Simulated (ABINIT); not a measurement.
# Sn3Se (Pm-3m) in ABINIT: further runs

One crystal, Sn3Se, is run at these levels: PW91, PBE; tasks: single point.

Program: ABINIT 10.8.3 (patched build). These are calculated values, not measurements. Logs are shortened: lines on timing, memory, paths and dates and some standing lists are left out, and cuts for length are marked. The log counts tension as positive stress, the text compression.

## 1. The structure

The structure is cubic, space group Pm-3m (No. 221). Conventional cell: a = 4.742 Å, b = 4.742 Å, c = 4.742 Å, α = 90.00°, β = 90.00°, γ = 90.00°. Sn (site symmetry 4/mmm) has 8 Sn at 3.35 Å and 4 Se at 3.35 Å as nearest neighbours. Se (site symmetry m-3m) has 12 Sn at 3.35 Å as nearest neighbours.

The cell comes from a database or a generator and needn't be the stable form of this composition.

## 2. Single point, PW91

run.abi

```
# Pseudopotentials
pp_dirpath "./"
pseudos "Sn.GGA_PBE-JTH_sp.xml, Se.GGA_PBE-JTH.xml"

# Structure
acell 3*1.0 Angstrom
rprim
     4.7418790000     0.0000000000     0.0000000000
     0.0000000000     4.7418790000     0.0000000000
     0.0000000000     0.0000000000     4.7418790000
ntypat 2
znucl 50 34
natom 4
typat 1 1 1 2
xcart
     4.4804263131     4.4804263131     0.0000000000
     4.4804263131     0.0000000000     4.4804263131
     0.0000000000     4.4804263131     4.4804263131
     0.0000000000     0.0000000000     0.0000000000

# Plane-wave basis
ecut 12.8
pawecutdg 25.6
pawxcdev 0

# k points
kptopt 1
ngkpt 4 4 4
nshiftk 1
shiftk 0.0 0.0 0.0

# Exchange and correlation
ixc -109134

# Bands and occupations
nband 13
occopt 3
tsmear 0.00183747

# SCF cycle
nstep 100
tolvrs 1.0e-9

# Output
iomode 3
prtwf 0
prtden 0
prteig 0
prtebands 0
prtvol 2
```

Potentials or basis: JTH PAW PBE v2.0 sp.

Run with:

```bash
$ abinit run.abi > log 2>&1
```

run.abo:

```text
.Version 10.8.3 of ABINIT
 Symmetries : space group Pm -3 m (#221); Bravais cP (primitive cubic)
================================================================================
 Values of the parameters that define the memory need of the present run
     intxc =       0    ionmov =       0      iscf =      17    lmnmax =      13
     lnmax =       5     mgfft =      30  mpssoang =       3    mqgrid =    3001
     natom =       4  nloc_mem =       2    nspden =       1   nspinor =       1
    nsppol =       1      nsym =      48    n1xccc =       1    ntypat =       2
    occopt =       3   xclevel =       2
       mpw =        1596          nfft =       27000          nkpt =          10
 PAW method is used; the additional fine FFT grid is defined by:
   mgfftf=        45    nfftf =     91125
================================================================================
================================================================================

--------------------------------------------------------------------------------
------------- Echo of variables that govern the present computation ------------
--------------------------------------------------------------------------------
 -outvars: echo values of preprocessed input variables --------
            acell      1.8897261259E+00  1.8897261259E+00  1.8897261259E+00 Bohr
              amu      1.18710000E+02  7.89600000E+01
             ecut      1.28000000E+01 Hartree
              ixc     -109134
         kptrlatt        4    0    0      0    4    0      0    0    4
          kptrlen      3.58434105E+01
            natom           4
            nband          13
            ngfft          30      30      30
          ngfftdg          45      45      45
             nkpt          10
            nstep         100
             nsym          48
           ntypat           2
           occopt           3
        pawecutdg      2.56000000E+01 Hartree
         pawxcdev           0
           prtden           0
        prtebands           0
           prteig           0
           prtvol           2
            prtwf           0
            rprim      4.7418790000E+00  0.0000000000E+00  0.0000000000E+00
                       0.0000000000E+00  4.7418790000E+00  0.0000000000E+00
                       0.0000000000E+00  0.0000000000E+00  4.7418790000E+00
          spgroup         221
           tolvrs      1.00000000E-09
           tsmear      1.83747000E-03 Hartree
            typat      1  1  1  2
           useylm           1
           xangst      2.3709395000E+00  2.3709395000E+00  0.0000000000E+00
                       2.3709395000E+00  0.0000000000E+00  2.3709395000E+00
                       0.0000000000E+00  2.3709395000E+00  2.3709395000E+00
                       0.0000000000E+00  0.0000000000E+00  0.0000000000E+00
            xcart      4.4804263161E+00  4.4804263161E+00  0.0000000000E+00
                       4.4804263161E+00  0.0000000000E+00  4.4804263161E+00
                       0.0000000000E+00  4.4804263161E+00  4.4804263161E+00
                       0.0000000000E+00  0.0000000000E+00  0.0000000000E+00
             xred      5.0000000000E-01  5.0000000000E-01  0.0000000000E+00
                       5.0000000000E-01  0.0000000000E+00  5.0000000000E-01
                       0.0000000000E+00  5.0000000000E-01  5.0000000000E-01
                       0.0000000000E+00  0.0000000000E+00  0.0000000000E+00
            znucl       50.00000   34.00000

================================================================================

 chkinp: Checking input parameters for consistency.

================================================================================
== DATASET  1 ==================================================================

--- !DatasetInfo
iteration_state: {dtset: 1, }
dimensions: {natom: 4, nkpt: 10, mband: 13, nsppol: 1, nspinor: 1, nspden: 1, mpw: 1596, }
cutoff_energies: {ecut:  12.8, pawecutdg:  25.6, }
electrons: {nelect:   1.80000000E+01, charge:   0.00000000E+00, occopt:   3.00000000E+00, tsmear:   1.83747000E-03, }
meta: {optdriver: 0, ionmov: 0, optcell: 0, iscf: 17, paral_kgb: 0, }
...

 Real(R)+Recip(G) space primitive vectors, cartesian coordinates (Bohr,Bohr^-1):
 R(1)=  8.9608526  0.0000000  0.0000000  G(1)=  0.1115965  0.0000000  0.0000000
 R(2)=  0.0000000  8.9608526  0.0000000  G(2)=  0.0000000  0.1115965  0.0000000
 R(3)=  0.0000000  0.0000000  8.9608526  G(3)=  0.0000000  0.0000000  0.1115965
[... 143 lines left out ...]
    4       0.000000000000      0.000000000000      0.000000000000

 cartesian coordinates (angstrom) at end:
    1      2.37093950000000     2.37093950000000     0.00000000000000
    2      2.37093950000000     0.00000000000000     2.37093950000000
    3      0.00000000000000     2.37093950000000     2.37093950000000
    4      0.00000000000000     0.00000000000000     0.00000000000000

 cartesian forces (hartree/bohr) at end:
    1     -0.00000000000000    -0.00000000000000    -0.00000000000000
    2     -0.00000000000000    -0.00000000000000    -0.00000000000000
    3     -0.00000000000000    -0.00000000000000    -0.00000000000000
    4     -0.00000000000000    -0.00000000000000    -0.00000000000000
 frms,max,avg= 0.0000000E+00 0.0000000E+00   0.000E+00  0.000E+00  0.000E+00 h/b

 cartesian forces (eV/Angstrom) at end:
    1     -0.00000000000000    -0.00000000000000    -0.00000000000000
    2     -0.00000000000000    -0.00000000000000    -0.00000000000000
    3     -0.00000000000000    -0.00000000000000    -0.00000000000000
    4     -0.00000000000000    -0.00000000000000    -0.00000000000000
 frms,max,avg= 0.0000000E+00 0.0000000E+00   0.000E+00  0.000E+00  0.000E+00 e/A
 length scales=  1.889726125908  1.889726125908  1.889726125908 bohr
              =  1.000000000000  1.000000000000  1.000000000000 angstroms
 Fermi (or HOMO) energy (hartree) =   0.07856   Average Vxc (hartree)=  -0.36899
 Eigenvalues (hartree) for nkpt=  10  k points:
 kpt#   1, nband= 13, wtk=  0.01563, kpt=  0.0000  0.0000  0.0000 (reduced coord)
  -0.41712   -0.25568   -0.10237   -0.10237   -0.07780   -0.07780   -0.07780    0.07891
   0.07891    0.07891    0.16420    0.16420    0.16420
      occupation numbers for kpt#   1
   2.00000    2.00000    2.00000    2.00000    2.00000    2.00000    2.00000    0.90561
   0.90561    0.90561    0.00000    0.00000    0.00000
 kpt#   2, nband= 13, wtk=  0.09375, kpt=  0.2500  0.0000  0.0000 (reduced coord)
  -0.41130   -0.26165   -0.16222   -0.09570   -0.06375   -0.06375    0.00379    0.05464
   0.05464    0.06429    0.10997    0.14798    0.14798
      occupation numbers for kpt#   2
   2.00000    2.00000    2.00000    2.00000    2.00000    2.00000    2.00000    2.00000
   2.00000    1.99915    0.00000    0.00000    0.00000
 kpt#   3, nband= 13, wtk=  0.04688, kpt=  0.5000  0.0000  0.0000 (reduced coord)
  -0.40449   -0.27140   -0.18255   -0.08767   -0.03876   -0.03876    0.01104    0.01416
   0.01416    0.07496    0.14740    0.15790    0.15980
      occupation numbers for kpt#   3
   2.00000    2.00000    2.00000    2.00000    2.00000    2.00000    2.00000    2.00000
[... 28 lines left out ...]
      occupation numbers for kpt#   8
   2.00000    2.00000    2.00000    2.00000    2.00000    2.00000    2.00000    2.00000
   1.99999    0.00000    0.00000    0.00000    0.00000
 kpt#   9, nband= 13, wtk=  0.09375, kpt=  0.5000  0.5000  0.2500 (reduced coord)
  -0.39422   -0.19768   -0.19768   -0.19611   -0.08399   -0.06087   -0.06087   -0.03970
   0.08815    0.13593    0.13593    0.20214    0.23258
      occupation numbers for kpt#   9
   2.00000    2.00000    2.00000    2.00000    2.00000    2.00000    2.00000    2.00000
   0.01076    0.00000    0.00000    0.00000    0.00000
 kpt#  10, nband= 13, wtk=  0.01563, kpt=  0.5000  0.5000  0.5000 (reduced coord)
  -0.39153   -0.17449   -0.17449   -0.17449   -0.11161   -0.11161   -0.11161   -0.09321
   0.15278    0.15278    0.15278    0.29578    0.29578
      occupation numbers for kpt#  10
   2.00000    2.00000    2.00000    2.00000    2.00000    2.00000    2.00000    2.00000
   0.00000    0.00000    0.00000    0.00000    0.00000
 Total charge density [el/Bohr^3]
)     Maximum=    1.2250E-01  at reduced coord.    0.8889    0.9333    0.9556
)Next maximum=    1.2250E-01  at reduced coord.    0.1111    0.9333    0.9556
)     Minimum=   -2.4882E-02  at reduced coord.    0.4889    0.4889    0.0000
)Next minimum=   -2.4882E-02  at reduced coord.    0.5111    0.4889    0.0000
   Integrated=    1.8000E+01

--- !EnergyTerms
iteration_state     : {dtset: 1, }
comment             : Components of total free energy in Hartree
kinetic             :  6.82169855691826E+00
hartree             :  1.29128723231375E+00
xc                  : -1.94288918465285E+01
Ewald energy        : -2.10994517691599E+01
psp_core            :  2.88471662548137E+00
local_psp           : -4.10185577410999E+00
PAW spherical_terms :  1.32004527938864E+01
internal            : -2.04320441811986E+01
'-kT*entropy'       : -8.50096742390586E-04
total_energy        : -2.04328942779410E+01
total_energy_eV     : -5.56007378320348E+02
...

--- !EnergyTermsDC
iteration_state     : {dtset: 1, }
comment             : '"Double-counting" decomposition of free energy'
band_energy         : -2.03644734124741E+00
Ewald energy        : -2.10994517691599E+01
psp_core            :  2.88471662548137E+00
xc_dc               : -1.12655310539646E+01
PAW spherical_terms :  1.10846671377913E+01
internal            : -2.04320464010992E+01
'-kT*entropy'       : -8.50096742390586E-04
total_energy_dc     : -2.04328964978416E+01
total_energy_dc_eV  : -5.56007438726921E+02
...

--- !EnergyTermsWithPAWCore
iteration_state     : {dtset: 1, }
comment             : 'Components of total free energy, including PAW core contributions'
Total energy        : -2.09653500687445E+04
Total energy DC     : -2.09653500709644E+04
Total energy (eV)   : -5.70496238502811E+05
Total energy DC (eV): -5.70496238563218E+05
...

 Cartesian components of stress tensor (hartree/bohr^3)
  sigma(1 1)= -7.66584335E-06  sigma(3 2)=  0.00000000E+00
  sigma(2 2)= -7.66584335E-06  sigma(3 1)=  0.00000000E+00
  sigma(3 3)= -7.66584335E-06  sigma(2 1)=  0.00000000E+00

-Cartesian components of stress tensor (GPa)         [Pressure=  2.2554E-01 GPa]
- sigma(1 1)= -2.25536898E-01  sigma(3 2)=  0.00000000E+00
- sigma(2 2)= -2.25536898E-01  sigma(3 1)=  0.00000000E+00
- sigma(3 3)= -2.25536898E-01  sigma(2 1)=  0.00000000E+00

== END DATASET(S) ==============================================================
================================================================================

 -outvars: echo values of variables after computation  --------
            acell      1.8897261259E+00  1.8897261259E+00  1.8897261259E+00 Bohr
           etotal     -2.0432896498E+01
            fcart     -0.0000000000E+00 -0.0000000000E+00 -0.0000000000E+00
                      -0.0000000000E+00 -0.0000000000E+00 -0.0000000000E+00
                      -0.0000000000E+00 -0.0000000000E+00 -0.0000000000E+00
                      -0.0000000000E+00 -0.0000000000E+00 -0.0000000000E+00
            rprim      4.7418790000E+00  0.0000000000E+00  0.0000000000E+00
                       0.0000000000E+00  4.7418790000E+00  0.0000000000E+00
                       0.0000000000E+00  0.0000000000E+00  4.7418790000E+00
           strten     -7.6658433540E-06 -7.6658433540E-06 -7.6658433540E-06
                       0.0000000000E+00  0.0000000000E+00  0.0000000000E+00
           xangst      2.3709395000E+00  2.3709395000E+00  0.0000000000E+00
                       2.3709395000E+00  0.0000000000E+00  2.3709395000E+00
                       0.0000000000E+00  2.3709395000E+00  2.3709395000E+00
                       0.0000000000E+00  0.0000000000E+00  0.0000000000E+00
             xred      5.0000000000E-01  5.0000000000E-01  0.0000000000E+00
                       5.0000000000E-01  0.0000000000E+00  5.0000000000E-01
                       0.0000000000E+00  5.0000000000E-01  5.0000000000E-01
                       0.0000000000E+00  0.0000000000E+00  0.0000000000E+00
 Calculation completed.
```

It took 13 s on 1 thread of Intel Xeon Platinum 8488C (Sapphire Rapids), shared host; peak memory 0.12 GiB.

Results:

| Item | Value |
| --- | --- |
| Free energy | -556.0074 eV |
| Band gap on the k mesh | none (metal or under the smearing width) |
| Valence electrons inside the program's atomic spheres | Sn 2.29; Se 3.83 |

Caveat: the cutoff is too short for stress, so the log's stress isn't used; this build's PW91 may differ from other programs'; the PAW data sets were made with another functional, which shifts forces and pressure a little; this set keeps more shells in the core, which shifts pressures and gaps.

## 3. Single point, PBE (atoms moved at random)

run.abi

```
# Pseudopotentials
pp_dirpath "./"
pseudos "Sn.upf, Se.upf"

# Structure
acell 8.9608526261 8.9608526261 8.9608526261
rprim
     1.0000000000     0.0000000000     0.0000000000
     0.0000000000     1.0000000000     0.0000000000
     0.0000000000     0.0000000000     1.0000000000
ntypat 2
znucl 50 34
natom 4
typat 1 1 1 2
xred
     0.4987620000     0.5015690000    -0.0045420000
     0.5006980000     0.0034190000     0.4985370000
    -0.0015990000     0.4971110000     0.5030520000
    -0.0059000000     0.0023240000    -0.0029470000
chkprim 0
chksymtnons 0
tolsym 1.0e-6

# Plane-wave basis
ecut 40.0

# k points
kptopt 1
ngkpt 4 4 4
nshiftk 1
shiftk 0.0 0.0 0.0

# Exchange and correlation
ixc 11

# Bands and occupations
nband 35
occopt 3
tsmear 0.05 eV

# SCF cycle
nstep 100
tolvrs 1.0e-10

# Output
iomode 3
prtwf 0
prtden 0
prteig 0
prtebands 0
```

Potentials or basis: PseudoDojo NC SR PBE v0.4.1 standard.

Run with:

```bash
$ abinit run.abi > log 2>&1
```

It took 7.3 min on 1 thread of Arm Neoverse V1, shared host; peak memory 0.25 GiB.

Results (log left out):

| Property | Result |
| --- | --- |
| Free energy | -9732.2616 eV |
| Pressure | 0.2 GPa |
| Largest force | 0.027 eV/Å |
| Band gap on the k mesh | none (metal or under the smearing width) |
| Valence electrons inside the program's atomic spheres | Sn 10.53, 10.52; Se 13.15 |

Forces on the atoms (eV/Å):
```
Sn  -0.013  0.014  0.019
Sn  -0.013 -0.015 -0.018
Sn   0.015  0.011 -0.015
Se   0.010 -0.011  0.014
```

Stress tensor (GPa, compression positive):
```
 0.23  0.00  0.01
 0.00  0.16 -0.02
 0.01 -0.02  0.14
```

Levels at points of the mesh, in eV from the Fermi level:
```csv
k point,band 27,band 28,band 29,band 30,band 31,band 32
"(0.00, 0.00, 0.00)",-4.27,-0.01,-0.01,-0.01,2.32,2.32
"(0.50, 0.00, 0.00)",-1.85,-1.75,-1.75,-0.11,1.89,2.16
"(0.00, 0.50, 0.00)",-1.85,-1.75,-1.74,-0.11,1.89,2.18
"(0.50, 0.50, 0.00)",-1.99,-1.98,-0.62,0.08,0.11,0.15
"(0.00, 0.00, 0.50)",-1.86,-1.75,-1.73,-0.11,1.89,2.18
"(0.50, 0.00, 0.50)",-1.99,-1.98,-0.62,0.06,0.11,0.17
"(0.00, 0.50, 0.50)",-1.99,-1.99,-0.62,0.00,0.11,0.22
"(0.50, 0.50, 0.50)",-5.19,-4.69,2.02,2.02,2.02,5.91
```
